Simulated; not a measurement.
Here are 7 structures of MgSe, each relaxed with r2SCAN. Computed values for non-magnetic cells; some structures come from databases, others from prototypes and may be hypothetical.

4H polytype:
Space group P6_3mc (No. 186). a = 4.214 Å, b = 4.214 Å, c = 13.683 Å, α = 90.00°, β = 90.00°, γ = 120.00°
```
atom  site  symmetry       x       y       z
  Mg    2a       3m.  0.0000  0.0000  0.9992
  Mg    2b       3m.  0.3333  0.6667  0.2499
  Se    2a       3m.  0.0000  0.0000  0.1878
  Se    2b       3m.  0.3333  0.6667  0.4381
```

CsCl type:
Space group Pm-3m (No. 221). a = 3.430 Å, b = 3.430 Å, c = 3.430 Å, α = 90.00°, β = 90.00°, γ = 90.00°
```
atom  site  symmetry       x       y       z
  Mg    1a      m-3m  0.0000  0.0000  0.0000
  Se    1b      m-3m  0.5000  0.5000  0.5000
```

h-MgO type:
Space group P6_3/mmc (No. 194). a = 4.503 Å, b = 4.503 Å, c = 5.598 Å, α = 90.00°, β = 90.00°, γ = 120.00°
```json
{"atom": "Mg", "site": "2c", "symmetry": "-6m2", "x": "0.3333", "y": "0.6667", "z": "0.2500"}
{"atom": "Se", "site": "2d", "symmetry": "-6m2", "x": "0.6667", "y": "0.3333", "z": "0.2500"}
```

NiAs type:
Space group P6_3/mmc (No. 194). a = 3.846 Å, b = 3.846 Å, c = 6.416 Å, α = 90.00°, β = 90.00°, γ = 120.00°

| atom | site | symmetry | x | y | z |
| --- | --- | --- | --- | --- | --- |
| Mg | 2a | -3m. | 0.0000 | 0.0000 | 0.0000 |
| Se | 2c | -6m2 | 0.3333 | 0.6667 | 0.2500 |

rocksalt:
Space group Fm-3m (No. 225). a = 5.473 Å, b = 5.473 Å, c = 5.473 Å, α = 90.00°, β = 90.00°, γ = 90.00°

| atom | site | symmetry | x | y | z |
| --- | --- | --- | --- | --- | --- |
| Mg | 4a | m-3m | 0.0000 | 0.0000 | 0.0000 |
| Se | 4b | m-3m | 0.5000 | 0.0000 | 0.0000 |

wurtzite:
Space group P6_3mc (No. 186). a = 4.223 Å, b = 4.223 Å, c = 6.812 Å, α = 90.00°, β = 90.00°, γ = 120.00°

| atom | site | symmetry | x | y | z |
| --- | --- | --- | --- | --- | --- |
| Mg | 2b | 3m. | 0.3333 | 0.6667 | 0.9981 |
| Se | 2b | 3m. | 0.3333 | 0.6667 | 0.3769 |

database F-43m (2 atoms):
Space group F-43m (No. 216). a = 5.947 Å, b = 5.947 Å, c = 5.947 Å, α = 90.00°, β = 90.00°, γ = 90.00°

| atom | site | symmetry | x | y | z |
| --- | --- | --- | --- | --- | --- |
| Mg | 4a | -43m | 0.0000 | 0.0000 | 0.0000 |
| Se | 4d | -43m | 0.2500 | 0.2500 | 0.7500 |

Problem. Which is lowest in energy with r2SCAN, and by how much?

Solution. With r2SCAN the two lowest, wurtzite and 4H polytype, differ by 3 meV an atom, less than the 6 meV that these k meshes can be trusted to. Other structures, not computed here, could lie lower. In meV an atom: wurtzite, 0; 4H polytype, 3; database F-43m (2 atoms), 5; rocksalt, 12; NiAs type, 24; h-MgO type, 48; CsCl type, 679.

Problem. Does the order change among the functionals that relaxed these cells?

Solution. It can't be told. With PBE the lowest cells aren't resolved. PBE: 4H polytype 3, CsCl type 583, h-MgO type 43, NiAs type 26, rocksalt 20, wurtzite 0, database F-43m (2 atoms) 5 meV an atom.

Problem. What gaps does HSE06 give on these cells?

Solution. 4H polytype: 3.63 d (Γ); h-MgO type: 2.92 d (Γ); NiAs type: 3.35 i (Γ → K); rocksalt: 2.66 i (Γ → X); wurtzite: 3.63 d (Γ); database F-43m (2 atoms): 3.62 d (Γ) (eV; d direct, i indirect).

Problem. What gaps does PBE give on these cells?

Solution. 4H polytype: 2.65 d (Γ); CsCl type: none (overlap 0.74); h-MgO type: 2.04 d (Γ); NiAs type: 2.38 d (Γ); rocksalt: 1.80 i (Γ → X); wurtzite: 2.66 d (Γ); database F-43m (2 atoms): 2.65 d (Γ) (eV; d direct, i indirect).

Spin-orbit coupling is left out.

Where bands overlap the cell is a metal at that level, and these k meshes limit energies, forces and stress.

The meshes of the hybrids are coarse, so their gaps aren't converged to the digits shown.

Run times: 52 timed runs behind this (inputs of 2 to 8 atoms) took 1.1 s to 6.1 min of wall time each (median 24 s), on 2 threads of various AMD EPYC, Arm Neoverse and Intel Xeon processors, plus one NVIDIA H100 GPU for 2 of the runs. Among them: PBE band structure (9 runs), 1.1 to 29 s each on 2 threads; PBE relaxation (9 runs), 2 to 25 s each on 2 threads; r2SCAN relaxation (9 runs), 4.8 to 46 s each on 2 threads; r2SCAN single point (7 runs), 2.2 to 40 s each on 2 threads; HSE06 single point (6 runs), 52 s to 6.1 min each on 2 threads, plus one NVIDIA H100 GPU for one of the runs. Launch command of the longest: `dft run input.yaml --threads 2 --pin off --max-ram 2211MiB --backend cpu --events-out ev --progress --plain --runs-dir out`. This isn't a like-for-like benchmark. The hosts were shared, so the times are rough. The program was a development build.
